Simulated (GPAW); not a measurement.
Runs of GPAW 26.7.0 on PbS (Galena). Symmetry: Fm-3m, No. 225, cubic system. The conventional cell has a = 5.931 Å, b = 5.931 Å, c = 5.931 Å, α = 90.00°, β = 90.00°, γ = 90.00°. Pb (site symmetry m-3m) has 6 S at 2.97 Å as nearest neighbours. S (site symmetry m-3m) is surrounded by 6 Pb at 2.97 Å. 

```tsv
task	level	potentials or basis	cell	optimizer	fmax	max steps	target pressure	convergence	gap on the mesh (eV)	pressure (GPa)
relaxation of cell and atoms	LDA	the program's PAW data sets (release 1.2.1) made for this functional, pw	relaxed to 1 GPa	BFGS	0.05 eV/Å	60	1 GPa	density=1e-05 forces=0.0001	0.08	1.2
band structure	BLYP	PAW data sets generated in the run's folder for this functional, pw	as given	-	-	-	-	-	(c)	5.7
band structure	revPBE	the program's PAW data sets (release 1.2.1) made for this functional, pw	as given	-	-	-	-	-	(a)	(b)
band structure	LDA	the program's PAW data sets (release 1.2.1) made for this functional, pw	as given	-	-	-	-	-	0.18	-2.8
relaxation of cell and atoms	RPBE	the program's PAW data sets (release 1.2.1) made for this functional, pw	relaxed to 2 GPa	LBFGS	0.01 eV/Å	60	2 GPa	density=1e-05 forces=0.0001	0.52	2.0
```

Alike in all rows: no spin polarisation; k mesh 8 × 8 × 8; cutoff (eV) 600; smearing fermi-dirac 0.05 eV.

Q: Fill in the values left out.

A: (a) 0.38; (b) 3.4; (c) 0.46.

Caveats: spin-orbit coupling is left out, which as a rule narrows the gap of such compounds by several tenths of an eV; the real-space grid changes only in steps as the cell moves (some runs).

A k mesh can miss the band edges, and the runs leave out spin-orbit coupling on Pb.

Runs at the PBE level aren't shown here.

Wall times with 2 atoms in the input: revPBE band structure, 54 s; LDA cell relaxation, 54 s; RPBE cell relaxation, 57 s; LDA band structure, 63 s; BLYP band structure, 70 s. They ran on one thread of Arm Neoverse V1. Each time covers all that its run computed. The hosts were shared with other jobs.
